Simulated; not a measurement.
**Property card for LiHO**

Level of theory: DFT PBE+D3(BJ), scalar-relativistic, plane waves, PAW.

Cutoff 420 eV; k points 6×6×6 on the computed 6-atom cell (Γ-centred); Gaussian smearing, width 0.02 eV; no spin polarisation.

The structure is relaxed at this level of theory with its symmetry kept. Whether it is the stable form of this composition wasn't checked.

```cif
data_structure
_symmetry_space_group_name_H-M 'P4/nmm:1'
_symmetry_Int_Tables_number 129
_cell_length_a 3.5096
_cell_length_b 3.5096
_cell_length_c 4.0964
_cell_angle_alpha 90.000
_cell_angle_beta 90.000
_cell_angle_gamma 90.000
_cell_volume 50.46
loop_
_atom_site_label
_atom_site_type_symbol
_atom_site_symmetry_multiplicity
_atom_site_Wyckoff_symbol
_atom_site_fract_x
_atom_site_fract_y
_atom_site_fract_z
_atom_site_occupancy
Li1 Li 2 a 0.00000 0.00000 0.00000 1
H1 H 2 c 0.00000 0.50000 0.44139 1
O1 O 2 c 0.00000 0.50000 0.20529 1
```

```json
{
  "Space group": "P4/nmm (No. 129)",
  "Volume per atom": "8.41 Å³",
  "Kohn–Sham band gap": "4.37 eV",
  "Löwdin character of the top 1 eV of the valence band": "O 2p 96 %",
  "Löwdin character of the lowest 1 eV of the conduction band": "Li 2s 40 %, O 2s 22 %, H 1s 18 %, O 2p 11 %, unprojected 7 %",
  "Bader charges (e)": "Li (2 in the cell) 0.88, H (2 in the cell) 0.53, O (2 in the cell) -1.40"
}
```

Time and hardware: the PBE+D3(BJ) single point behind this (6 atoms in its input) took 48 s of wall time on one thread (processor not recorded). The program was a development build.
